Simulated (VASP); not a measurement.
# Al2Ru (I4/mmm) in VASP: further runs

The runs below take Al2Ru through single point, with PBE.

Everything below comes from runs of VASP 6.6.1. Logs are shortened: lines on timing, memory, paths and dates and some standing lists are left out, and cuts for length are marked.

## 1. Starting point

The structure is tetragonal, space group I4/mmm (No. 139). The conventional cell has a = 3.121 Å, b = 3.121 Å, c = 8.444 Å, α = 90.00°, β = 90.00°, γ = 90.00°. Around Ru (site symmetry 4/mmm) lie 10 Al at 2.58 to 2.88 Å. Al (site symmetry 4mm) has 5 Ru at 2.58 to 2.88 Å and 5 Al at 2.69 Å as nearest neighbours.

The cell comes from a database or a generator and needn't be the stable form of this composition.

## 2. Single point, PBE

File INCAR:

```
PREC = Accurate
ENCUT = 550
EDIFF = 1E-6
ISMEAR = 1
SIGMA = 0.1
LREAL = F
LASPH = T
NELM = 100
ALGO = Normal
ISIF = 2
LWAVE = F
LCHARG = F
GGA = PE
ADDGRID = F
```

File KPOINTS:

```
regular mesh
0
Gamma
  3 3 3
```

File POSCAR:

```
Al2Ru
1.0
   -1.5604216200      1.5604216200      4.2218055900
    1.5604216200     -1.5604216200      4.2218055900
    1.5604216200      1.5604216200     -4.2218055900
Ru Al
1 2
Direct
    0.0000000000      0.0000000000      0.0000000000
    0.3407978100      0.3407978100      0.0000000000
    0.6592021900      0.6592021900      0.0000000000
```

Potentials or basis: VASP PAW PBE potentials, release 64 (Ru_pv, Al).

On the command line:

```sh
> cat potpaw_PBE.64/Ru_pv/POTCAR potpaw_PBE.64/Al/POTCAR > POTCAR
> mpirun -np 1 vasp_std > vasp.out
```

OUTCAR:

```text
PREC = Accurate
   ENCUT = 550
   EDIFF = 1E-6
   ISMEAR = 1
   LREAL = F
   LASPH = T
   NELM = 100
   ISIF = 2
   GGA = PE

 Found      6 irreducible k-points:

 Following reciprocal coordinates:
            Coordinates               Weight
  0.000000  0.000000  0.000000      1.000000
  0.333333  0.000000 -0.000000      8.000000
  0.333333  0.333333 -0.000000      8.000000
 -0.333333  0.333333  0.000000      4.000000
 -0.333333  0.333333  0.333333      4.000000
 -0.333333 -0.333333  0.333333      2.000000
   k-points           NKPTS =      6   k-points in BZ     NKDIM =      6   number of bands    NBANDS=     14
   number of dos      NEDOS =    301   number of ions     NIONS =      3
   total plane-waves  NPLWV =  46656
   dimension x,y,z NGX =    36 NGY =   36 NGZ =   36
   dimension x,y,z NGXF=    72 NGYF=   72 NGZF=   72
   ions per type =               1   2
   NGX,Y,Z   is equivalent  to a cutoff of  12.56, 12.56, 12.56 a.u.
   NGXF,Y,Z  is equivalent  to a cutoff of  25.13, 25.13, 25.13 a.u.
 SYSTEM =  unknown system
   PREC   = accura    normal or accurate (medium, high low for compatibility)
   ISTART =      0    job   : 0-new  1-cont  2-samecut
   ICHARG =      2    charge: 1-file 2-atom 10-const
   ISPIN  =      1    spin polarized calculation?
   LNONCOLLINEAR =      F non collinear calculations
   LSORBIT =      F    spin-orbit coupling
   LASPH  =      T    aspherical Exc in radial PAW
   ENCUT  =  550.0 eV  40.42 Ry    6.36 a.u.   9.11  9.11  9.11*2*pi/ulx,y,z
   NELM   =    100;   NELMIN=  2; NELMDL= -5     # of ELM steps
   EDIFF  = 0.1E-05   stopping-criterion for ELM
   LREAL  =      F    real-space projection
   EDIFFG = 0.1E-04   stopping-criterion for IOM
   NSW    =      0    number of steps for IOM
   IBRION =     -1    ionic relax: 0-MD 1-quasi-New 2-CG
   NFREE  =      0    steps in history (QN), initial steepest desc. (CG)
   ISIF   =      2    stress and relaxation
   ISYM   =      2    0-nonsym 1-usesym 2-fastsym
   POTIM  = 0.5000    time-step for ionic-motion
   TEBEG  =    0.0;   TEEND  =   0.0 temperature during run
   PSTRESS=    0.0 pullay stress
   NELECT =      20.0000    total number of electrons
   NUPDOWN=      -1.0000    fix difference up-down
   EMIN   =  10.00;   EMAX   =-10.00  energy-range for DOS
   EFERMI =   0.00;   METHOD = LEGACY
   ISMEAR =     1;   SIGMA  =   0.10  broadening in eV -4-tet -1-fermi 0-gaus
   EFERMI_NEDOS =   21; number of points for ismear=-14 and -15
   IALGO  =     38    algorithm
   IMIX   =      4    mixing-type and parameters
     AMIX     =   0.40;   BMIX     =  1.00
     AMIX_MAG =   1.60;   BMIX_MAG =  1.00
  volume/ion in A,a.u.               =      13.71        92.49
  Fermi-wavevector in a.u.,A,eV,Ry     =   1.287471  2.432967 22.552766  1.657582
  Thomas-Fermi vector in A             =   2.419483
   LORBIT       =      0    0 simple, 1 ext, 2 COOP (PROOUT), +10 PAW based schemes
   GGA     = PE    functional components
   LHFCALC =     F    Hartree Fock is set to
   AEXX    =    0.0000 exact exchange contribution
   IVDW    =     0    specifies the selected vdW correction
   LEPSILON=     F    determine dielectric tensor
   LRPA    =     F    only Hartree local field effects (RPA)
 non-spin polarized calculation
 Methfessel and Paxton  Order N= 1 SIGMA  =   0.10
  energy-cutoff  :      550.00
  volume of cell :       41.12
 maximum number of plane-waves:      1218
   NGX = 19   NGY = 19   NGZ = 19

 number of electron      19.9999999 magnetization

 Free energy of the ion-electron system (eV)
  ---------------------------------------------------
  ext. energy  EPLUGINS =         0.00000000
  ---------------------------------------------------
  free energy    TOTEN  =       -18.73534609 eV

  energy without entropy =      -18.73620504  energy(sigma->0) =      -18.73563240

 E-fermi :  10.3343     XC(G=0): -11.9197

 val. band max:       10.2501204337   @ k =  -0.3333   0.3333   0.0000
 cond. band min:      10.7639961673   @ k =  -0.3333   0.3333   0.3333
 fundamental gap:      0.5138757336
 Fermi energy:        10.3343086604

 k-point     1 :       0.0000    0.0000    0.0000
  band No.  band energies     occupation
      1     -31.9749      2.00000
      2     -31.9749      2.00000
      3     -31.9104      2.00000
      4      -0.3015      2.00000
      5       5.2046      2.00000
      6       6.8417      2.00000
      7       8.6335      2.00000
      8       8.6423      2.00000
      9       8.6423      2.00000
     10       9.6790      2.00000
     11      13.0364      0.00000
     12      15.2957      0.00000
     13      16.7469      0.00000
     14      16.7469      0.00000

 k-point     2 :       0.3333    0.0000   -0.0000
  band No.  band energies     occupation
      1     -32.0747      2.00000
      2     -31.9662      2.00000
      3     -31.9009      2.00000
      4       1.6679      2.00000
      5       5.3991      2.00000
      6       6.4219      2.00000
      7       7.2622      2.00000
      8       8.4039      2.00000
      9       8.5723      2.00000
     10       9.0620      2.00000
     11      11.7160     -0.00000
     12      13.9838      0.00000
     13      14.7433      0.00000
     14      16.9952      0.00000

 k-point     3 :       0.3333    0.3333   -0.0000
  band No.  band energies     occupation
      1     -32.0645      2.00000
      2     -32.0628      2.00000
      3     -31.8916      2.00000
      4       3.5461      2.00000
      5       4.9290      2.00000
      6       6.7366      2.00000
      7       7.4700      2.00000
      8       8.0412      2.00000
      9       8.3757      2.00000
     10       9.4523      2.00000
     11      10.9496     -0.00000
     12      12.5921      0.00000
     13      15.0694      0.00000
     14      16.1789      0.00000

 k-point     4 :      -0.3333    0.3333    0.0000
  band No.  band energies     occupation
      1     -32.0646      2.00000
      2     -32.0626      2.00000
      3     -31.8912      2.00000
      4       2.9145      2.00000
      5       5.9950      2.00000
      6       6.1489      2.00000
      7       6.9760      2.00000
      8       8.4656      2.00000
      9       8.5040      2.00000
     10      10.2501      2.00000
     11      12.9481      0.00000
     12      13.2417      0.00000
     13      13.4072      0.00000
     14      14.7991      0.00000

 k-point     5 :      -0.3333    0.3333    0.3333
  band No.  band energies     occupation
      1     -32.0747      2.00000
      2     -31.9662      2.00000
      3     -31.9017      2.00000
      4       2.7888      2.00000
      5       4.0356      2.00000
      6       5.6932      2.00000
      7       7.8928      2.00000
      8       8.2348      2.00000
      9       8.3994      2.00000
     10       9.2270      2.00000
     11      10.7640     -0.00000
     12      14.8705      0.00000
     13      15.9988      0.00000
     14      17.5805      0.00000

 k-point     6 :      -0.3333   -0.3333    0.3333
  band No.  band energies     occupation
      1     -31.9750      2.00000
      2     -31.9750      2.00000
      3     -31.9123      2.00000
      4       0.6687      2.00000
      5       3.3045      2.00000
      6       6.7188      2.00000
      7       8.1487      2.00000
      8       8.9542      2.00000
      9       8.9542      2.00000
     10       9.6978      2.00000
     11      14.2062      0.00000
     12      14.2062      0.00000
     13      15.7330      0.00000
     14      16.3939      0.00000

------------------------ aborting loop because EDIFF is reached ----------------------------------------

  FORCE on cell =-STRESS in cart. coord.  units (eV):
  Direction    XX          YY          ZZ          XY          YZ          ZX
  --------------------------------------------------------------------------------------
  -------------------------------------------------------------------------------------
  Total        1.6724465      1.6724465      0.0011379      0.0000000     -0.0000000      0.0000000
  in kB       65.1659422     65.1659422      0.0443387      0.0000000     -0.0000000      0.0000000
  external PRESSURE =      43.4587410 kB  Pullay stress =       0.0000000 kB

 VOLUME and BASIS-vectors are now :
 -----------------------------------------------------------------------------
  energy-cutoff  :      550.00
  volume of cell :       41.12
      direct lattice vectors                 reciprocal lattice vectors
    -1.560421620  1.560421620  4.221805590     0.000000000  0.320426219  0.118432739
     1.560421620 -1.560421620  4.221805590     0.320426219  0.000000000  0.118432739
     1.560421620  1.560421620 -4.221805590     0.320426219  0.320426219  0.000000000

 POSITION                                       TOTAL-FORCE (eV/Angst)
 -----------------------------------------------------------------------------------
      0.00000      0.00000      0.00000        -0.000000     -0.000000      0.000000
      0.00000      0.00000      2.87756         0.000000      0.000000     -0.106353
      0.00000      0.00000      5.56605        -0.000000     -0.000000      0.106353
 -----------------------------------------------------------------------------------
    total drift:                                0.000000     -0.000000      0.000000

  FREE ENERGIE OF THE ION-ELECTRON SYSTEM (eV)
  ---------------------------------------------------
  free  energy   TOTEN  =       -18.7353460860 eV

  energy  without entropy=      -18.7362050367  energy(sigma->0) =      -18.73563240
```

It took 5.5 s on 1 thread of Intel Xeon 6975P-C (Granite Rapids), shared host; peak memory 0.19 GiB.

These settings aren't checked as converged: the numbers below hold their error.

What came out:

```
Free energy            : -18.7353 eV
Pressure               : 4.3 GPa
Largest force          : 0.106 eV/Å
Band gap on the k mesh : 0.51 eV, indirect (least direct gap 1.50 eV)
```

Caveat: the k mesh is coarse (spacing up to 0.95 Å⁻¹), so the values aren't converged; an odd mesh through Γ misses points on the zone boundary, where band edges often lie.

## 3. Single point, PBE

INCAR: that of step 2 with these lines changed.

```diff
@@ -1,3 +1,3 @@
 PREC = Accurate
-ENCUT = 550
+ENCUT = 350
 EDIFF = 1E-6
```

File KPOINTS:

```
regular mesh
0
Gamma
  4 4 4
```

POSCAR is that of step 2.

Potentials or basis: VASP PAW PBE potentials, release 64 (Ru_pv, Al).

On the command line:

```sh
> cat potpaw_PBE.64/Ru_pv/POTCAR potpaw_PBE.64/Al/POTCAR > POTCAR
> mpirun -np 1 vasp_std > vasp.out
```

It took 5.9 s on 1 thread of Intel Xeon 6975P-C (Granite Rapids), shared host; peak memory 0.16 GiB.

The run converged, but some of its settings lie outside the range that counts as converged, so its numbers aren't taken as properties of the crystal.

What came out:

* Free energy: -18.6266 eV
* Pressure: 3.5 GPa
* Largest force: 0.107 eV/Å
* Band gap on the k mesh: 0.10 eV, indirect (least direct gap 0.59 eV)

Caveat: the k mesh is coarse (spacing up to 0.71 Å⁻¹), so the values aren't converged.

## 4. Single point, PBE

INCAR: that of step 3 with these lines changed.

```diff
@@ -1,3 +1,3 @@
 PREC = Accurate
-ENCUT = 350
+ENCUT = 250
 EDIFF = 1E-6
```

File KPOINTS:

```
regular mesh
0
Gamma
  5 5 5
```

POSCAR is that of step 3.

On the command line:

```sh
> cat potpaw_PBE.64/Ru_pv/POTCAR potpaw_PBE.64/Al/POTCAR > POTCAR
> mpirun -np 1 vasp_std > vasp.out
```

It took 5.4 s on 1 thread of Intel Xeon 6975P-C (Granite Rapids), shared host; peak memory 0.14 GiB.

The run converged, but some of its settings lie outside the range that counts as converged, so its numbers aren't taken as properties of the crystal.

What came out:

- Free energy: -18.6741 eV
- Largest force: 0.010 eV/Å
- Band gap on the k mesh: 0.07 eV, indirect (least direct gap 1.09 eV)

Caveat: the k mesh is coarse (spacing up to 0.57 Å⁻¹), so the values aren't converged; the cutoff is under 1.25 times the usual one of these potentials, so pressure, stress and relaxed cells hold a basis-set (Pulay) error; an odd mesh through Γ misses points on the zone boundary, where band edges often lie.
